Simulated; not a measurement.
Single run: YGeAu

Launch command:

```bash
dft run input.yaml --threads 1 --pin off --max-ram 2560MiB --backend cpu --events-out ev --progress --plain --runs-dir out
```

input.yaml:

```yaml
crystal:
  lattice:
    - [2.212521, 3.832197, 0.0]
    - [-2.212521, 3.832197, 0.0]
    - [0.0, 0.0, 7.333529]
  atoms:
    - { symbol: Ge, position: [0.3333, 0.3334, 0.825] }
    - { symbol: Ge, position: [0.6666, 0.6667, 0.325] }
    - { symbol: Au, position: [0.3333, 0.3334, 0.25] }
    - { symbol: Au, position: [0.6666, 0.6667, 0.75] }
    - { symbol: "Y", position: [0.0, 0.0, 0.0341] }
    - { symbol: "Y", position: [0.0, 0.0, 0.5341] }
  symmetry: { tolerance: 0.0003 }
kpoints:
  mp_grid: { grid: [5, 5, 3], shift: [0, 0, 0] }
magnetization:
  spin_polarized: false
scf:
  occupations: { method: tetrahedron_uncorrected }
  algorithm: density_mixing
hamiltonian:
  pseudopotentials: { kind: paw }
  xc: pbe
basis:
  ecutwfc: 420
output:
  forces: true
  stress: true
  eigenvalues: true
```

Origin of the cell: a database entry, scaled a little.

Output (shortened):

```
SCF iter   1: F=—  HF=-42591.024382 eV  Δρ=2.58e-3  dr2=1.47e-2  defer=5
SCF iter   2: F=—  HF=-42591.024957 eV  Δρ=1.44e-3  dr2=3.91e-3  defer=23
SCF iter   3: F=—  HF=-42591.024451 eV  Δρ=4.52e-4  dr2=4.34e-4  defer=23
SCF iter   4: F=—  HF=-42591.024410 eV  Δρ=1.18e-4  dr2=1.47e-5  defer=23
SCF iter   5: F=—  HF=-42591.024373 eV  Δρ=4.33e-5  dr2=1.76e-6  defer=23
SCF iter   6: F=—  HF=-42591.024372 eV  Δρ=1.66e-5  dr2=3.32e-7  defer=23
SCF iter   7: F=-42591.024372 eV  HF=-42591.024372 eV  Δρ=3.74e-6  dr2=3.24e-8
SCF 1 converged in 7 iterations: F = -42591.024372 eV  dr2 = 3.24e-8
SCF converged after 7 iterations
Free energy (F): -42591.024372 eV
Harris-Foulkes:  -42591.024372 eV  (|F-HF|=8.64e-9)
Internal energy: -42591.022661 eV  (E = F + TS)
E sigma→0 (E₀):  -42591.024372 eV
Entropy (-TS):   -0.001711 eV (-0.285 meV/atom)
Fermi energy:    14.792312 eV
--- Per-component energies (eV) ---
  E_band       = -959.242896
  E_kinetic    = 2045.757809
  E_local      = -10122.804639  (includes V_loc(G=0)·N_el)
  E_nonlocal   = 1077.710424
  E_hartree    = 4288.509849
  E_xc         = -959.446535
  E_vxc        = -1085.537975  (∫ρ·V_xc dr)
  E_paw        = -29100.766440  (= ΣΔE_a)
  E_vpaw       = -1451.394511  (= ΣTr[D̂ρ^β])
  E_aug_tail   = 0.003439  (compensation charges beyond the density's cutoff)
  E_ewald      = -9819.986568
  E_smearing   = -0.001711  (= −TS)
  Σ components = -42591.024372   (vs F -42591.024372, Δ=0.00e0)
--- Forces (eV/Å), atoms counted from 1 ---
  atom   1  Ge     0.000000    -0.000000     0.061510
  atom   2  Ge    -0.000000     0.000000     0.061510
  atom   3  Au    -0.000000    -0.000000    -0.048846
  atom   4  Au    -0.000000     0.000000    -0.048846
  atom   5  Y      0.000000     0.000000    -0.012695
  atom   6  Y      0.000000     0.000000    -0.012695
  max |Σ_I F_I| component: 6.20e-5 eV/Å
--- Stress (GPa, compression-positive) ---
        2.928968      -0.000000       0.000000
       -0.000000       2.928968       0.000000
        0.000000       0.000000       2.003198
  P = ⅓ Tr σ = 2.6204 GPa (26.204 kbar)
```

Caveats: no spin-orbit coupling, though heavy elements are present; the k mesh is coarse if the cell is a metal.

The run took 3.2 s on 1 thread of Intel(R) Xeon(R) 6975P-C (Granite Rapids), with other jobs on the host, peak memory 0.44 GiB, from the program's own first density.
